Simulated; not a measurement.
Ti3In:

```
In Ti
1.0
    -2.04427    2.04427    4.36737
     2.04427   -2.04427    4.36737
     2.04427    2.04427   -4.36737
In Ti
1 3
Direct
  0.00000 0.00000 0.00000
  0.50000 0.50000 0.00000
  0.25000 0.75000 0.50000
  0.75000 0.25000 0.50000
```

The cell comes from a database or a generator and needn't be the stable form of this composition.

| Item | Value |
| --- | --- |
| Program | unnamed code |
| Task | relaxation of cell and atoms |
| Functional | PBEsol |
| Potentials or basis | built-in PAW |
| Cutoff | 420 eV (not typed: the program's choice for these potentials) |
| k mesh | 9 × 9 × 9 |
| Occupations | fermi-dirac, width 0.05 eV |
| Spin | no spin polarisation |

At the start: volume 18.25 Å³/atom.

Task: How do energy, volume and symmetry change on relaxing?

Result: It ends after 5 steps and the volume is 17.46 Å³/atom (-4.3 %); space group I4/mmm (No. 139, to 0.05 Å).

Step by step:
```tsv
step	energy change (eV)	largest force (eV/Å)	volume (Å³)
1	0.0000	0.0000	73.01
2	-0.0491	0.0000	70.14
3	-0.0497	0.0000	69.83
4	-0.0497	0.0000	69.85
5	-0.0493	0.0000	69.85
```

Final structure:
```
CELL_PARAMETERS angstrom
-2.01120 2.01120 4.31709
2.01120 -2.01120 4.31709
2.01120 2.01120 -4.31709
ATOMIC_POSITIONS crystal
In 0.00000 0.00000 0.00000
Ti 0.50000 0.50000 0.00000
Ti 0.25000 0.75000 0.50000
Ti 0.75000 0.25000 0.50000
```

Caveat: the plane-wave basis is chosen anew once the cell has moved, so the energies of steps on either side of that aren't comparable; the PAW data sets come from PBE, with cores solved anew for the run's functional, which leaves a small shift of forces and pressure.

Run time: the PBEsol cell relaxation behind this (4 atoms in its input) took 35 s on 2 threads of Arm Neoverse V1, with a peak memory of 0.47 GiB. Launch command: `dft run input.yaml --threads 2 --pin off --max-ram 5632MiB --backend cpu --events-out ev --progress --plain --runs-dir out`. The host was shared with other jobs. The program was a development build.
